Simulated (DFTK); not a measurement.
## TiSi in DFTK: the effect of functional

The system is TiSi.

```
CELL_PARAMETERS angstrom
3.79895 0.00000 0.00000
0.00000 1.80670 2.13948
0.00000 -1.80670 2.13948
ATOMIC_POSITIONS crystal
Ti 0.00000 0.04484 0.04484
Si 0.50000 0.55666 0.55666
```

The cell comes from a database or a generator and needn't be the stable form of this composition.

Alike in all runs:

* Program: DFTK 0.8.2
* Task: single point
* Potentials or basis: SG15 1.2 (PBE)
* Cutoff: 1225 eV
* k mesh: 1 × 2 × 2
* Occupations: fermi-dirac, width 0.05 eV
* Spin: no spin polarisation

| functional | gap on the mesh (eV) |
| --- | --- |
| HSE06 | 2.65 |
| HSE12 | 4.03 |
| PBE0 | ? |
| B3LYP | 2.06 |

**Question.** What does the run with functional PBE0 give?

**Answer.** gap on the mesh 2.39 eV.

Caveats: all runs use coarse meshes; an odd mesh through Γ misses points on the zone boundary, where band edges often lie; this program's HSE differs a little from the usual definition (some runs); the program's treatment of exact exchange at zero wave vector lowers gaps by one to five hundredths of an eV on this mesh and cutoff (some runs).

Runs at the PBE level aren't shown here.

Wall-clock times with 2 atoms in the input: HSE06 single point, 2 min; B3LYP single point, 2 min; PBE0 single point, 2 min; HSE12 single point, 2.2 min. They ran on one thread of AMD EPYC 9R45 (Zen 5). Launch command: `julia --threads=1 run.jl`. The times give a sense of scale, and aren't a controlled comparison. The hosts were shared with other jobs.
